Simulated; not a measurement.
# Ni3Ge: the cost of one run

Program: an electronic-structure code. Level of theory: DFT PBE, scalar-relativistic, plane waves, PAW. These are calculated values, not measurements.

5 further runs of the same task are left out: 1 that didn't finish, 4 set aside as unsound or not needed.

### 1 Starting point

It takes space group Pm-3m (No. 221, cubic). Conventional cell: a = 3.580 Å, b = 3.580 Å, c = 3.580 Å, α = 90.00°, β = 90.00°, γ = 90.00°. Ni (site symmetry 4/mmm) is surrounded by 8 Ni at 2.53 Å and 4 Ge at 2.53 Å. Ge (site symmetry m-3m) has 12 Ni at 2.53 Å as nearest neighbours.

As a file:

```cif
data_structure
_symmetry_space_group_name_H-M 'Pm-3m'
_symmetry_Int_Tables_number 221
_cell_length_a 3.5804
_cell_length_b 3.5804
_cell_length_c 3.5804
_cell_angle_alpha 90.000
_cell_angle_beta 90.000
_cell_angle_gamma 90.000
_cell_volume 45.90
loop_
_atom_site_label
_atom_site_type_symbol
_atom_site_symmetry_multiplicity
_atom_site_Wyckoff_symbol
_atom_site_fract_x
_atom_site_fract_y
_atom_site_fract_z
_atom_site_occupancy
Ni1 Ni 3 c 0.50000 0.00000 0.50000 1
Ge1 Ge 1 a 0.00000 0.00000 0.00000 1
```

It goes back to an entry of the Materials Project, which need not be the stable form.

It is the result of an earlier relaxation at this level (volume 11.47 Å³/atom; gap on the mesh: none (metal)).

### 2 Phonons at Γ, at rest

File input.yaml:

```yaml
crystal:
  lattice:
    - [3.5804326632, 0.0, 0.0]
    - [0.0, 3.5804326632, 0.0]
    - [0.0, 0.0, 3.5804326632]
  atoms:
    - { symbol: Ni, position: [0.5, 0.0, 0.5] }
    - { symbol: Ni, position: [0.0, 0.5, 0.5] }
    - { symbol: Ni, position: [0.5, 0.5, 0.0] }
    - { symbol: Ge, position: [0.0, 0.0, 0.0] }
basis:
  ecutwfc: 420
kpoints:
  mp_grid: { grid: [12, 12, 12] }
hamiltonian:
  xc: pbe
scf:
  occupations: { method: fermi_dirac, width: 0.15 }
output:
  eigenvalues: true
phonons:
  method: dfpt
  eigenvectors: true
```

On the command line:

```
$ dft run input.yaml --threads 2 --pin off --max-ram 7168MiB --backend cpu --events-out ev --progress --plain --runs-dir out
```

What time and memory should one allow on 2 threads of Arm Neoverse V2, shared host?

About 2.3 min, with a peak of 2.3 GiB.
